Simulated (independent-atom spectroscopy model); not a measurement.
# Microprobe k-ratios of TaTe₄

Material: TaTe₄, density 7.947 g/cm³ (from a cell in the Crystallography Open Database). Simulated microprobe data: single-scattering Monte Carlo (8000 tracks, Dirac elastic cross sections, Joy-Luo stopping), k-ratios against notional pure-element standards, absorption on the way out, no fluorescence or Coster-Kronig feeding. H to Be give no line.

Beam 10 keV at normal incidence, take-off angle 52.5°.

| line | mass share (%) | k-ratio | k / mass fraction | escaping fraction | mean depth (nm) |
| --- | --- | --- | --- | --- | --- |
| Ta Mα | 26.2 | 0.224 | 0.86 | 0.78 | 120 |
| Te Lα | 73.8 | 0.735 | 1.00 | 0.95 | 96 |

Run: 0.28 s of CPU time on 1 thread of Intel(R) Xeon(R) Processor @ 2.60GHz (shared host), peak memory 0.87 GiB. The time includes the standards where they had not yet been cached.
